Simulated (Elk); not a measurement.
# Al3Cu2 (P-3m1) in Elk: settings compared, part 2 of 2

Elk 11.2.3 (patched build).

### 3 Band structure, LDA

Input file elk.in:

```
tasks
  0
  21

xctype
  3

rgkmax
  8.0

gmaxvr
  14.0

lmaxapw
  10

lmaxo
  10

nrmtscf
  1.5

nempty
  8

epspot
  1e-06

epsengy
  1e-05

maxscl
  120

stype
  3

swidth
  0.001837466

tforce
  .true.

plot1d
  8 80
  0.0 0.0 0.0
  0.5 0.0 0.0
  0.3333333333 0.3333333333 0.0
  0.0 0.0 0.0
  0.0 0.0 0.5
  0.5 0.0 0.5
  0.3333333333 0.3333333333 0.5
  0.0 0.0 0.5

sppath
  './'

avec
  7.73266790877 0.00000000000 0.00000000000
  -3.86633395438 6.69668684797 0.00000000000
  0.00000000000 0.00000000000 9.43498434387

atoms
  2
  'Cu.in'
  2
  0.6666666667 0.3333333333 0.1604878700   0.000 0.000 0.000
  0.3333333333 0.6666666667 0.8395121300   0.000 0.000 0.000
  'Al.in'
  3
  0.6666666667 0.3333333333 0.6500746500   0.000 0.000 0.000
  0.3333333333 0.6666666667 0.3499253500   0.000 0.000 0.000
  0.0000000000 0.0000000000 0.0000000000   0.000 0.000 0.000

ngridk
  8 8 6
```

Input file Cu.in:

```
 'Cu'                                       : spsymb
 'copper'                                   : spname
  -29.0000                                  : spzn
   115837.2717                              : spmass
  0.371391E-06    2.2500    42.9740    500    : rminsp, rmt, rmaxsp, nrmt
  10                                        : nstsp
   1   0   1   2.00000  T                   : nsp, lsp, ksp, occsp, spcore
   2   0   1   2.00000  T
   2   1   1   2.00000  T
   2   1   2   4.00000  T
   3   0   1   2.00000  T
   3   1   1   2.00000  F
   3   1   2   4.00000  F
   3   2   2   4.00000  F
   3   2   3   6.00000  F
   4   0   1   1.00000  F
   1                                        : apword
    0.1500   0  F                           : apwe0, apwdm, apwve
   0                                        : nlx
   5                                        : nlorb
   0   2                                    : lorbl, lorbord
    0.1500   0  F                           : lorbe0, lorbdm, lorbve
    0.1500   1  F
   1   2                                    : lorbl, lorbord
    0.1500   0  F                           : lorbe0, lorbdm, lorbve
    0.1500   1  F
   2   2                                    : lorbl, lorbord
    0.1500   0  F                           : lorbe0, lorbdm, lorbve
    0.1500   1  F
   1   2                                    : lorbl, lorbord
    0.1500   0  F                           : lorbe0, lorbdm, lorbve
   -2.6152   0  T
   2   2                                    : lorbl, lorbord
    0.1500   0  F                           : lorbe0, lorbdm, lorbve
   -0.1918   0  T
```

Input file Al.in:

```
 'Al'                                       : spsymb
 'aluminium'                                : spname
  -13.0000                                  : spzn
   49184.33496                              : spmass
  0.554700E-06    2.0700    55.3437    400    : rminsp, rmt, rmaxsp, nrmt
   6                                        : nstsp
   1   0   1   2.00000  T                   : nsp, lsp, ksp, occsp, spcore
   2   0   1   2.00000  T
   2   1   1   2.00000  F
   2   1   2   4.00000  F
   3   0   1   2.00000  F
   3   1   1   1.00000  F
   1                                        : apword
    0.1500   0  F                           : apwe0, apwdm, apwve
   0                                        : nlx
  4    : nlorb
   0   2                                    : lorbl, lorbord
    0.1500   0  F                           : lorbe0, lorbdm, lorbve
    0.1500   1  F
   1   2                                    : lorbl, lorbord
    0.1500   0  F                           : lorbe0, lorbdm, lorbve
    0.1500   1  F
   1   2                                    : lorbl, lorbord
    0.1500   0  F                           : lorbe0, lorbdm, lorbve
   -2.5562   0  T
   2   2
    0.3000   0  F
    0.3000   1  F
```

Potentials or basis: APW+lo.

Started as:

```console
OMP_NUM_THREADS=8 elk
```

INFO.OUT:

```text
┌─────────────────────────┐
│ Elk code version 11.2.3 │
└─────────────────────────┘

All units are atomic (Hartree, Bohr, etc.)

┌─────────────────────────────────────────────────┐
│ Ground-state run starting from atomic densities │
└─────────────────────────────────────────────────┘

Lattice vectors :
   7.732667909       0.000000000       0.000000000
  -3.866333954       6.696686848       0.000000000
   0.000000000       0.000000000       9.434984344

Reciprocal lattice vectors :
  0.8125507757      0.4691264091      -0.000000000
   0.000000000      0.9382528181       0.000000000
   0.000000000      -0.000000000      0.6659454937

Unit cell volume      :    488.5742048
Brillouin zone volume :   0.5077022303

Muffin-tin inner radius fraction :   0.1000000000E-01

Nuclei treated as point charges

Species : 1 (Cu)
 parameters loaded from : Cu.in
 name : copper
 nuclear charge    :   -29.00000000
 electronic charge :    29.00000000
 atomic mass :    115837.2717
 muffin-tin radius :    2.250000000
 number of radial points in muffin-tin :    749
 inner part over the whole radius :   0.9997995707E-02
 number on inner part of muffin-tin    :    534
 approximate nuclear radius :   0.7406004541E-04
 number of mesh points to nuclear radius :    267
 atomic positions (lattice), magnetic fields (Cartesian) :
  1 :   0.16666667  0.33333333  0.16048787    0.00000000  0.00000000  0.00000000
  2 :  -0.16666667 -0.33333333 -0.16048787    0.00000000  0.00000000  0.00000000

Species : 2 (Al)
 parameters loaded from : Al.in
 name : aluminium
 nuclear charge    :   -13.00000000
 electronic charge :    13.00000000
 atomic mass :    49184.33496
 muffin-tin radius :    2.070000000
 number of radial points in muffin-tin :    597
 inner part over the whole radius :   0.9907836805E-02
 number on inner part of muffin-tin    :    420
 approximate nuclear radius :   0.5839653600E-04
 number of mesh points to nuclear radius :    195
 atomic positions (lattice), magnetic fields (Cartesian) :
  1 :   0.16666667  0.33333333 -0.34992535    0.00000000  0.00000000  0.00000000
  2 :  -0.16666667 -0.33333333  0.34992535    0.00000000  0.00000000  0.00000000
  3 :   0.50000000  0.00000000  0.00000000    0.00000000  0.00000000  0.00000000

Total number of atoms per unit cell :    5
Total muffin-tin volume :    206.8863546
 ratio of muffin-tin to unit cell volume :   0.4234491969

Spin treatment :
 spin-unpolarised

Number of Bravais lattice symmetries :   24
Number of crystal symmetries         :   12
Crystal has inversion symmetry
Real symmetric eigensolver will be used

k-point grid :      8     8     6
k-point offset :    0.000000000       0.000000000       0.000000000
k-point set is reduced with full crystal symmetry group
Total number of k-points :       50

Muffin-tin radius times maximum |G+k| :    8.000000000
 using average radius
Maximum |G+k| for APW functions       :    3.734827264
Maximum (1/2)|G+k|²                   :    6.974467347
Maximum |G| for potential and density :    14.00000000
Constant for pseudocharge density :    8
 order of it for each species :   15  15
 order of it for pair densities of each species (exact exchange by exxq0 0: 19) :   14  12
Radial integration step length :    1

G-vector grid sizes :     35    35    45
Number of G-vectors :    22651

Maximum angular momentum used for
 APW functions            :   10
 outer part of muffin-tin :   10
[... 74 lines left out ...]
   atom 2                    :    11.16731863     (  0.1032612489E-02)
   atom 3                    :    11.20423881     (  0.1036562119E-02)
 total in muffin-tins        :    88.06651541
 total calculated charge     :    96.99601742
 total charge                :    97.00000000
 error                       :   0.3982578265E-02

┌─────────────────┐
│ Loop number : 2 │
└─────────────────┘

Energies :
 Fermi                       :     0.24831118991950
 sum of occupied eigenvalues :     -2279.3742162267
 electron kinetic            :      4061.0465833419
 core electron kinetic       :      3529.6731234479
 Coulomb                     :     -7908.5290707939
 Coulomb potential           :     -6146.4609519552
 nuclear-nuclear             :     -610.45278999932
 electron-nuclear            :     -8466.0386235812
 Madelung                    :     -4835.2985948163
 xc potential                :     -193.95984761341
 exchange                    :     -172.67171237172
 correlation                 :     -8.0339487162963
 electron entropic           :    -0.35875301969720E-03
 total energy                :     -4028.1885072930
[... 11 lines left out ...]
 valence                     :    61.00000000
 interstitial                :    8.828123217
 muffin-tins (core leakage)
  species : 1 (Cu)
   atom 1                    :    27.33881680     (  0.4354451173E-03)
   atom 2                    :    27.33881680     (  0.4354451173E-03)
  species : 2 (Al)
   atom 1                    :    11.15253929     (  0.1032452683E-02)
   atom 2                    :    11.15253929     (  0.1032452683E-02)
   atom 3                    :    11.18916461     (  0.1036439716E-02)
 total in muffin-tins        :    88.17187678
 total calculated charge     :    96.99602562
 total charge                :    97.00000000
 error                       :   0.3974383401E-02

RMS change in Kohn-Sham potential (target) :   0.4511384900     (  0.1000000000E-05)
Absolute change in total energy (target)   :    1.790622347     (  0.1000000000E-04)

[... 15 loops left out; their totals and residuals stand in TOTENERGY.OUT and RMSDVS.OUT ...]

┌──────────────────┐
│ Loop number : 18 │
└──────────────────┘

Energies :
 Fermi                       :     0.28271482397627
 sum of occupied eigenvalues :     -2280.2789065561
 electron kinetic            :      4086.4215490815
 core electron kinetic       :      3528.5611150574
 Coulomb                     :     -7933.9757356940
 Coulomb potential           :     -6124.3010840420
 nuclear-nuclear             :     -610.45278999932
 electron-nuclear            :     -8539.1927089629
 Madelung                    :     -4871.8251936730
 xc potential                :     -242.39937159562
 exchange                    :     -175.09975357490
 correlation                 :     -8.1040981636506
 electron entropic           :    -0.31746018448759E-03
 total energy                :     -4030.7583558112
[... 11 lines left out ...]
 valence                     :    61.00000000
 interstitial                :    7.720876480
 muffin-tins (core leakage)
  species : 1 (Cu)
   atom 1                    :    28.09559908     (  0.3806829556E-03)
   atom 2                    :    28.09559908     (  0.3806829556E-03)
  species : 2 (Al)
   atom 1                    :    11.02145313     (  0.9859995520E-03)
   atom 2                    :    11.02145313     (  0.9859995520E-03)
   atom 3                    :    11.04501910     (  0.9906478747E-03)
 total in muffin-tins        :    89.27912352
 total calculated charge     :    96.99627466
 total charge                :    97.00000000
 error                       :   0.3725341496E-02

RMS change in Kohn-Sham potential (target) :   0.1549008260E-07 (  0.1000000000E-05)
Absolute change in total energy (target)   :   0.3419053428E-05 (  0.1000000000E-04)

Convergence targets achieved

┌──────────────────┐
│ Loop number : 19 │
└──────────────────┘

Energies :
 Fermi                       :     0.28271479110649
 sum of occupied eigenvalues :     -2280.2789088119
 electron kinetic            :      4086.4215476544
 core electron kinetic       :      3528.5611142690
 Coulomb                     :     -7933.9757357989
 Coulomb potential           :     -6124.3010837814
 nuclear-nuclear             :     -610.45278999932
 electron-nuclear            :     -8539.1927094482
 Madelung                    :     -4871.8251939082
 xc potential                :     -242.39937268486
 exchange                    :     -175.09975358984
 correlation                 :     -8.1040981638112
 electron entropic           :    -0.31746016406738E-03
 total energy                :     -4030.7583573583
[... 11 lines left out ...]
 valence                     :    61.00000000
 interstitial                :    7.720876528
 muffin-tins (core leakage)
  species : 1 (Cu)
   atom 1                    :    28.09559907     (  0.3806829534E-03)
   atom 2                    :    28.09559907     (  0.3806829534E-03)
  species : 2 (Al)
   atom 1                    :    11.02145312     (  0.9859995607E-03)
   atom 2                    :    11.02145312     (  0.9859995607E-03)
   atom 3                    :    11.04501909     (  0.9906478836E-03)
 total in muffin-tins        :    89.27912347
 total calculated charge     :    96.99627466
 total charge                :    97.00000000
 error                       :   0.3725341518E-02

┌──────────────────────────────┐
│ Self-consistent loop stopped │
└──────────────────────────────┘

Warning : core states of species 1 leak from the muffin-tin :   0.3806829534E-03

Warning : core states of species 2 leak from the muffin-tin :   0.9906478836E-03

Wrote STATE.OUT

Forces :
 species :    1 (Cu)
  atom :    1
   Hellmann-Feynman          :     0.00000000    0.00000000    0.19933426
   IBS                       :    -0.00000000   -0.00000000   -0.20003145
   total force               :     0.00000000    0.00000000   -0.00069720
   total magnitude           :     0.00069720
  atom :    2
   Hellmann-Feynman          :    -0.00000000   -0.00000000   -0.19933426
   IBS                       :     0.00000000    0.00000000    0.20003145
   total force               :     0.00000000   -0.00000000    0.00069720
   total magnitude           :     0.00069720
 species :    2 (Al)
  atom :    1
   Hellmann-Feynman          :     0.00000000    0.00000000   -0.03523443
   IBS                       :    -0.00000000   -0.00000000    0.03506122
   total force               :     0.00000000    0.00000000   -0.00017321
   total magnitude           :     0.00017321
  atom :    2
   Hellmann-Feynman          :    -0.00000000   -0.00000000    0.03523443
   IBS                       :     0.00000000    0.00000000   -0.03506122
   total force               :    -0.00000000   -0.00000000    0.00017321
   total magnitude           :     0.00017321
  atom :    3
   Hellmann-Feynman          :    -0.00000000    0.00000000    0.00000000
   IBS                       :     0.00000000    0.00000000   -0.00000000
   total force               :     0.00000000    0.00000000    0.00000000
   total magnitude           :     0.00000000
```

Results:

```
Free energy                          : -109682.5225 eV
Largest force                        : 0.036 eV/Å
Band gap along the path              : none (metal or under the smearing width)
Density of states at the Fermi level : 1.03 states/eV per cell
```

Forces in eV/Å, atoms in the order of the input:
```
Cu   0.000  0.000 -0.036
Cu   0.000  0.000  0.036
Al   0.000  0.000 -0.009
Al   0.000  0.000  0.009
Al   0.000  0.000  0.000
```

Levels at the corners of the path, in eV from the Fermi level:
| point | band 28 | band 29 | band 30 | band 31 | band 32 | band 33 |
| --- | --- | --- | --- | --- | --- | --- |
| Γ | -3.61 | -0.14 | -0.14 | 1.40 | 1.40 | 2.48 |
| M | -3.00 | -2.96 | -2.56 | -0.77 | -0.07 | 0.42 |
| K | -4.36 | -2.12 | -2.12 | -0.56 | 0.30 | 0.30 |
| Γ | -3.61 | -0.14 | -0.14 | 1.40 | 1.40 | 2.48 |
| A | 1.22 | 1.22 | 1.37 | 1.37 | 1.81 | 2.48 |
| L | -4.12 | -3.50 | -1.72 | -0.12 | 0.80 | 0.95 |
| H | -3.84 | -3.79 | -3.79 | -2.40 | 4.77 | 5.18 |
| A | 1.22 | 1.22 | 1.37 | 1.37 | 1.81 | 2.48 |

Caveat: some core charge leaks from the spheres.
